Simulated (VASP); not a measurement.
This VASP 6.6.1 run on Ga2CoS4 needs a look.

The input run.py:

```python
from ase.calculators.vasp import Vasp
from ase.dft.bandgap import bandgap
from ase.io import read

atoms = read('POSCAR')
atoms.set_initial_magnetic_moments([0.0, 0.0, 2.0, 0.0, 0.0, 0.0, 0.0])
calc = Vasp(
    directory='calc',
    xc='pbe',
    pp='PBE',
    setups={'base': 'minimal', 'Ga': '_d_GW', 'Co': '_GW', 'S': '_GW'},
    prec='Accurate',
    encut=550,
    ediff=1e-07,
    ismear=-5,
    sigma=0.05,
    lreal=False,
    lasph=True,
    nelm=51,
    algo='Normal',
    isif=2,
    lwave=False,
    lcharg=True,
    ispin=2,
    lorbit=11,
    lmaxmix=4,
    ivdw=12,
    lelf=True,
    lvhar=True,
    kpts=[7, 7, 7],
    gamma=True,
    nbands=42,
    nelect=55.0,
)
atoms.calc = calc

print('energy (eV):', atoms.get_potential_energy())
print('free energy (eV):', atoms.get_potential_energy(force_consistent=True))
print('forces (eV/A):')
print(atoms.get_forces())
print('stress (eV/A^3, Voigt):', atoms.get_stress())
print('Fermi level (eV):', calc.get_fermi_level())
print('moment (muB):', atoms.get_magnetic_moment())
print('site moments (muB):', atoms.get_magnetic_moments())
gap, top, bottom = bandgap(calc)
print('band gap (eV):', gap, 'from (spin, k, band)', top, 'to', bottom)
```

POSCAR

```
Ga2CoS4
1.0
   -2.6459940000      2.6459940000      5.2568550000
    2.6459940000     -2.6459940000      5.2568550000
    2.6459940000      2.6459940000     -5.2568550000
Ga Co S
2 1 4
Direct
    0.2500000000      0.7500000000      0.5000000000
    0.5000000000      0.5000000000      0.0000000000
    0.0000000000      0.0000000000      0.0000000000
    0.6328080000      0.1251310000      0.0114710000
    0.3786630000      0.3671920000      0.4923230000
    0.8748690000      0.8863400000      0.5076770000
    0.1136600000      0.6213370000      0.9885290000
```

Potentials or basis: VASP PAW PBE potentials, release 64 (Ga_d_GW, Co_GW, S_GW).

Command:

```bash
$ python run.py
```

Output:

```text

```

OUTCAR:

```text
ENCUT = 550.000000
   NELECT = 55.000000
[... 230 lines left out ...]
  free energy    TOTEN  =       -44.47048277 eV

  energy without entropy =      -44.47048277  energy(sigma->0) =      -44.47048277
```

Q: What happened, and what is wrong with the input?

A: The run was cut off at its time limit. The input holds a flaw that was put in on purpose: wrong number of electrons (NELECT = 55.000000).

Run time: the PBE+D3(BJ) single point behind this (7 atoms in its input) was stopped at its time limit after 5 min of wall time on one MPI rank of Intel Xeon 6975P-C (Granite Rapids). The host was shared with other jobs.
